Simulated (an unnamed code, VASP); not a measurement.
## InP: VASP beside the unnamed code

```
CELL_PARAMETERS angstrom
-0.92653 2.54796 2.54796
2.54796 -0.92653 2.54796
2.54796 2.54796 -0.92653
ATOMIC_POSITIONS crystal
In 0.00000 0.00000 0.00000
P 0.75000 0.75000 0.75000
```

Alike in both runs: task single point; functional PBE; k mesh 10 × 10 × 10; occupations gaussian, width 0.05 eV; no spin polarisation.

|  | VASP | unnamed code |
| --- | --- | --- |
| version | VASP 6.6.1 | unnamed code |
| potentials or method | VASP PAW PBE potentials, release 64 (In_d, P) | scalar-relativistic, plane waves, PAW |
| plane-wave cutoff (eV) | 520 | 420 |
| valence electrons in the cell | 18 | 18 |

VASP gave:

| Property | Result |
| --- | --- |
| gap on the k mesh at the Fermi level (eV) | none |
| rms of the force components (eV/Å) | 12.777 |

Task: Estimate the unnamed code's values.

Result: gap on the k mesh at the Fermi level (eV): none; rms of the force components (eV/Å): 12.909.

Atom by atom the forces differ by 0.132 eV/Å (rms over components). A gap of «none» marks a metal or a gap that the smearing closes.

Caveats: forces of over 1 eV/Å show positions far from the minimum, so gaps and moduli don't describe the material at rest.
